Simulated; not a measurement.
CsCl under strains and displacements

The calculation used DFT PBE, scalar-relativistic, plane waves, PAW.

Settings: cutoff 420 eV, Γ-centred mesh 6×6×6 on the computed 2-atom cell, Gaussian smearing of 0.02 eV; no spin polarisation.

Reference cell:

```yaml
crystal:
  lattice:
    - [4.12300, 0.00000, 0.00000]
    - [0.00000, 4.12300, 0.00000]
    - [0.00000, 0.00000, 4.12300]
  atoms:
    - { symbol: Cs, position: [0.00000, 0.00000, 0.00000] }
    - { symbol: Cl, position: [0.50000, 0.50000, 0.50000] }
```

Each variant moves atoms of this cell by the vectors given, if any (Å), and then applies a symmetric strain (tensor components, Cartesian axes). The reference cell isn't relaxed at this level. Energies are per atom at zero smearing, counted from the lowest variant. Pressure is positive in compression.

1. strain (xx yy zz yz xz xy, %) 3.42 3.12 3.07 -1.00 -0.37 -0.23; moves: Cs1 (0.042, -0.091, 0.000); Cl2 (-0.042, 0.091, 0.000)
2. strain (xx yy zz yz xz xy, %) 4.05 3.42 -2.27 0.00 -0.13 0.00; moves: Cs1 (-0.166, 0.000, 0.187); Cl2 (0.166, 0.000, -0.187)
3. strain (xx yy zz yz xz xy, %) 0.53 0.53 0.53 -6.00 6.00 -6.00; moves: Cs1 (-0.017, 0.017, -0.017); Cl2 (0.017, -0.017, 0.017)
4. strain (xx yy zz yz xz xy, %) 1.13 1.13 1.13 0.00 0.00 0.00
5. strain (xx yy zz yz xz xy, %) 2.30 2.30 2.30 0.00 0.00 0.00
6. strain (xx yy zz yz xz xy, %) 0.97 2.81 -0.22 -0.02 3.00 -0.14; moves: Cs1 (-0.245, 0.004, 0.048); Cl2 (0.245, -0.004, -0.048)
7. no strain; moves: Cl2 (-0.013, 0.056, 0.069)
8. strain (xx yy zz yz xz xy, %) 4.62 4.62 4.62 0.00 0.00 0.00

| variant | ΔE (meV/atom) | P (GPa) | largest force (eV/Å) | gap on mesh (eV) | space group |
| --- | --- | --- | --- | --- | --- |
| 1 | 6.6 | -0.29 | 0.09 | 4.87 | P1 |
| 2 | 54.3 | 1.28 | 0.45 | 4.97 | Pm |
| 3 | ? | ? | ? | ? | ? |
| 4 | 1.1 | 0.40 | 0.00 | 5.12 | Pm-3m |
| 5 | 0.0 | -0.12 | 0.00 | 4.97 | Pm-3m |
| 6 | ? | ? | ? | ? | ? |
| 7 | 8.0 | 1.05 | 0.08 | 5.27 | P1 |
| 8 | 8.8 | -0.90 | 0.00 | 4.70 | Pm-3m |

Task: Give the withheld rows.

Result:
| variant | ΔE (meV/atom) | P (GPa) | largest force (eV/Å) | gap on mesh (eV) | space group |
| --- | --- | --- | --- | --- | --- |
| 3 | 24.6 | 1.66 | 0.02 | 5.24 | R3m |
| 6 | 57.0 | 1.70 | 0.48 | 5.07 | P1 |

Spin-orbit coupling is left out, which matters for the bands of heavy elements.

Run times: 8 timed runs behind this (PBE single point; inputs of 2 atoms) took 3.1 to 25 s of wall time each (median 9.6 s), on one thread (processor not recorded). Launch command: `dft run input.yaml --threads 1 --pin off --max-ram 1331MiB --backend cpu --events-out ev --progress --plain --runs-dir out`. The program was a development build.
